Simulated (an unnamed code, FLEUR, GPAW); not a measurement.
## CsH: energy against volume and a worked fit

The structure is cubic, space group Fm-3m (No. 225). The conventional cell has a = 6.376 Å, b = 6.376 Å, c = 6.376 Å, α = 90.00°, β = 90.00°, γ = 90.00°. Cs (site symmetry m-3m) is surrounded by 6 H at 3.19 Å. Around H (site symmetry m-3m) lie 6 Cs at 3.19 Å.

The cell was scaled at fixed shape and fractions and run with FLEUR, all-electron, FLAPW; PBEsol, k mesh 7 × 7 × 7 on the cell of 2 atoms, fermi-dirac occupations of 0.05 eV, no spin polarisation, no spin-orbit coupling. Energies are those that the program minimises, any entropy of the smearing included.

| V (Å³/atom) | energy over the lowest row (meV/atom) |
| --- | --- |
| 30.4567 | 0.000 |
| 31.1047 | 0.251 |
| 31.7527 | 1.300 |
| 32.4007 | 3.075 |
| 33.0488 | 5.500 |
| 33.6968 | ? |
| 34.3448 | 12.070 |

Task: Fit the third-order Birch-Murnaghan form, give V0, B0 and B′, and predict the energy left open.

Result: With y = (V0/V)^(2/3), E = E0 + (9 V0 B0/16) [(y - 1)³ B′ + (y - 1)² (6 - 4y)]. Least squares through the rows shown give V0 = 30.5876 Å³/atom, E0 = -0.018 meV, B0 = 10.11 GPa (1 eV/Å³ = 160.218 GPa) and B′ = 3.79, with a largest miss of 0.002 meV. At V = 33.6968 the form with these constants gives 8.520 meV; the run gave 8.515 meV an atom. Other set-ups at this level, from all their volumes (Å³/atom, GPa): GPAW, PAW data sets generated for this functional: V0 30.743, B0 9.903; the unnamed code, all-electron LAPW, scalar-relativistic: V0 30.583, B0 10.15.

Wall time with 2 atoms in the input: PBEsol equation of state in the unnamed code, 17 s, on one thread of AMD EPYC 7R43 (Zen 3). Time covers all that its run computed. The hosts were shared, so the times are rough. The unnamed code was a development build.
